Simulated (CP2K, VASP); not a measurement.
PdIn: energy against volume and a worked fit

```xyz
2
Lattice="3.2719 0.0000 0.0000 0.0000 3.2719 0.0000 0.0000 0.0000 3.2719" Properties=species:S:1:pos:R:3 pbc="T T T"
In    0.0000    0.0000    0.0000
Pd    1.6359    1.6359    1.6359
```

The cell comes from a database or a generator and needn't be the stable form of this composition.

The cell was scaled at fixed shape and fractions and run with CP2K, POTENTIAL_UZH In GTH-SCAN-q13, Pd GTH-SCAN-q18; TZVP-MOLOPT-SCAN-GTH basis; r2SCAN, k mesh 8 × 8 × 8 on the cell of 2 atoms, fermi-dirac occupations of 0.1 eV, no spin polarisation, no spin-orbit coupling. Energies are those that the program minimises, any entropy of the smearing included. For a metal such a mesh isn't converged to the digits shown.

```csv
V (Å³/atom),energy over the lowest row (meV/atom)
16.4624,53.14
16.8126,28.72
17.1629,12.36
17.5131,?
17.8634,0.00
18.2137,2.34
18.5639,9.39
```

Question: Fit the third-order Birch-Murnaghan form, give V0, B0 and B′, and predict the energy left open.

Answer: With y = (V0/V)^(2/3), E = E0 + (9 V0 B0/16) [(y - 1)³ B′ + (y - 1)² (6 - 4y)]. Least squares through the rows shown give V0 = 17.8801 Å³/atom, E0 = 0.00 meV, B0 = 125.4 GPa (1 eV/Å³ = 160.218 GPa) and B′ = 5.86, with a largest miss of 0.01 meV. At V = 17.5131 the form with these constants gives 3.09 meV; the run gave 3.08 meV an atom. Other set-ups at this level, from all their volumes (Å³/atom, GPa): VASP, PBE PAW files In_d, Pd, 520 eV (made for PBE): V0 17.521, B0 133.9.

The energy rises faster on compression than on expansion, and the positive B′ of 5.86 expresses the same anharmonicity: the alloy stiffens as it is squeezed. In PdIn the Pd 4d states are largely filled and lie below the Fermi level, so they add little further bonding when the atoms approach. The stiffening probably comes from the growing overlap repulsion of the d shells and cores, together with the rising kinetic energy of the compressed sp electrons, while the cohesive attraction changes more gently.

The close prediction of the open point shows that the curve is smooth and that the form interpolates it well. It is a weak test of B′, which depends mostly on the outer volumes. Nor does the small misfit measure the accuracy of the constants: the two set-ups differ in V0 by far more, probably through their different core descriptions and basis sets. The smaller volume goes with the larger B0, as expected for a denser equilibrium. Uniform scaling leaves the resistance to shear untested.

Wall times: r2SCAN equation of state in CP2K, 27 min on one thread of Intel Xeon Platinum 8488C (Sapphire Rapids). Each time covers all that its run computed. The hosts were shared with other jobs, which can slow a run.
